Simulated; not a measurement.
HfB:

```xyz
2
Lattice="0.0000 2.3100 2.3100 2.3100 0.0000 2.3100 2.3100 2.3100 0.0000" Properties=species:S:1:pos:R:3 pbc="T T T"
Hf    2.3100    2.3100    2.3100
B     0.0000    0.0000    0.0000
```

- Program: an electronic-structure code
- Task: relaxation of cell and atoms
- Functional: r2SCAN
- Potentials or basis: built-in PAW
- Cutoff: 500 eV (not typed: the program's choice for these potentials)
- k mesh: 10 × 10 × 10
- Occupations: fermi-dirac, width 0.05 eV
- Spin: no spin polarisation
- Hubbard terms: Hf d U = 1 eV

At the start: volume 12.33 Å³/atom.

Where does the relaxation end?

It ends after 5 steps and the volume is 14.18 Å³/atom (+15.0 %); space group Fm-3m (No. 225, to 0.05 Å).

Step by step:
```
step  energy change (eV)  largest force (eV/Å)  volume (Å³)
   1              0.0000                0.0000        24.65
   2             -0.3191                0.0000        28.44
   3             -0.3192                0.0000        28.37
   4             -0.3193                0.0000        28.35
   5             -0.3200                0.0000        28.35
```

Final structure:
```
Hf B
1.0
     0.00000    2.42021    2.42021
     2.42021    0.00000    2.42021
     2.42021    2.42021    0.00000
Hf B
1 1
Direct
  0.50000 0.50000 0.50000
  0.00000 0.00000 0.00000
```

Caveat: the volume moved by over 15 %; the plane-wave basis is chosen anew once the cell has moved, so the energies of steps on either side of that aren't comparable; U without spin polarisation on a metal has little footing; the PAW data sets come from PBE, with cores solved anew for the run's functional, which leaves a small shift of forces and pressure; the U is typed as a test and isn't derived for this compound.

Cost: the r2SCAN+U cell relaxation behind this (2 atoms in its input) took 4.3 s of wall time on 2 threads of AMD EPYC 9R45 (Zen 5), with a peak memory of 0.43 GiB. Command: `dft run input.yaml --threads 2 --pin off --max-ram 5632MiB --backend cpu --events-out ev --progress --plain --runs-dir out`. The host was shared, and the program was a development build.
